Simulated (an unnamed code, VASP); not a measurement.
# ZrS in VASP and in the unnamed code

```xyz
2
Lattice="0.0000 2.5303 2.5303 2.5303 0.0000 2.5303 2.5303 2.5303 0.0000" Properties=species:S:1:pos:R:3 pbc="T T T"
Zr    0.0000    0.0000    0.0000
S     2.5303    2.5303    2.5303
```

Alike in both runs: task single point; functional PBEsol; k mesh 14 × 14 × 14; occupations gaussian, width 0.1 eV; no spin polarisation.

|  | VASP | unnamed code |
| --- | --- | --- |
| version | VASP 6.6.1 | unnamed code |
| potentials or method | VASP PAW PBE potentials, release 64 (Zr_sv, S) | scalar-relativistic, plane waves, PAW |
| plane-wave cutoff (eV) | 520 | 420 |
| valence electrons in the cell | 18 | 18 |

```csv
,VASP,unnamed code,unnamed code less VASP
gap on the k mesh at the Fermi level (eV),none,none,-
pressure (GPa),10.8,10.5,-0.29
```

A gap of «none» marks a metal or a gap that the smearing closes.

Caveats: the PAW data sets were made with another functional, which shifts forces and pressure a little (VASP).

How long it took:

- unnamed code: 3.3 s of wall time on 1 thread of an Intel Xeon Platinum 8375C (Ice Lake), started by `dft run input.yaml --threads 1 --pin off --max-ram 2560MiB --backend cpu --events-out ev --progress --plain --runs-dir out`.

Each time is that of a single run on a host shared with other jobs, which can slow it. A time includes anything else that the run computed. The unnamed code was a development build. These times show the scale of the cost.
